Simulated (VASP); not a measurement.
# PREC: 19 tests in VASP, deformation potentials

In 19 series on 16 materials only this choice changed; each option is compared with the first row's run of the same material. Wanted: gap deformation potential per relative change of volume within 0.05 eV; valence deformation potential b within 0.03 eV; in other series: gap deformation potential per relative change of volume within 0.05 eV; gap deformation potential per strain xx, mean over the states that are equal without strain within 0.05 eV.

| PREC | Runs | Within half of the tolerance | Further off | No result | Median time against the first row |
|---|---|---|---|---|---|
| Accurate | 19 | 19 | 0 | 0 | 1 |
| Normal | 19 | 19 | 0 | 0 | 0.99 |

Times are compared on one kind of processor with the same number of cores, for runs of at least five seconds.

Among the options that agree in at least nine runs of ten, no other saves much time. All of them give the same answer within the tolerance, so only the time decides.

Materials: AlP, BN, C, CaF₂, CdSe, GaAs, GaN, InP, MgO, MgS, PbSe, PbTe, Si, SiC, ZnS, ZnSe.

Time and hardware: 19 timed runs behind this (inputs of 2 to 4 atoms) took 18 to 85 min of wall time each (median 45 min), on 2 MPI ranks of various AMD EPYC and Intel Xeon processors. Launch command: `mpirun -np 2 vasp_std > vasp.out`. The hosts were shared with other jobs, which can slow a run.
